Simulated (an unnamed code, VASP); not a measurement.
**Cr in VASP and in the unnamed code**

```xyz
1
Lattice="-1.4248 1.4248 1.4248 1.4248 -1.4248 1.4248 1.4248 1.4248 -1.4248" Properties=species:S:1:pos:R:3 pbc="T T T"
Cr    0.0000    0.0000    0.0000
```

Alike in both runs: task relaxation of cell and atoms; functional PBE; k mesh 20 × 20 × 20; occupations gaussian, width 0.1 eV; no spin polarisation.

|  | VASP | unnamed code |
| --- | --- | --- |
| version | VASP 6.6.1 | unnamed code |
| potentials or method | VASP PAW PBE potentials, release 64 (Cr_pv) | scalar-relativistic, plane waves, PAW |
| plane-wave cutoff (eV) | 600 | 420 |
| valence electrons in the cell | 12 | 14 |

|  | VASP | unnamed code | unnamed code less VASP |
| --- | --- | --- | --- |
| gap on the k mesh at the Fermi level, each at its own relaxed structure (eV) | none | none | - |
| relaxed volume (Å³/atom) | 11.52 | 11.55 | +0.024 |
| relaxed cell length with the largest relative difference (Å) | 2.465 | 2.466 | +0.0017 |

A gap of «none» marks a metal or a gap that the smearing closes. The two sets of potentials don't hold the same shells in valence.

Caveats: the run has no spin polarisation. Spin polarisation is off, so any magnetic state and its effect on volume and gap are missing.

Cost of the runs:

- unnamed code: 1.6 s of wall time on 4 threads of an Intel Xeon 6975P-C (Granite Rapids), started by `dft run input.yaml --threads 4 --pin off --max-ram 8192MiB --backend cpu --events-out ev --progress --plain --runs-dir out`.

Each run was timed once on a shared host, so it is rough. The unnamed code's time covers its whole relaxation, of 4 steps. The unnamed code was a development build.
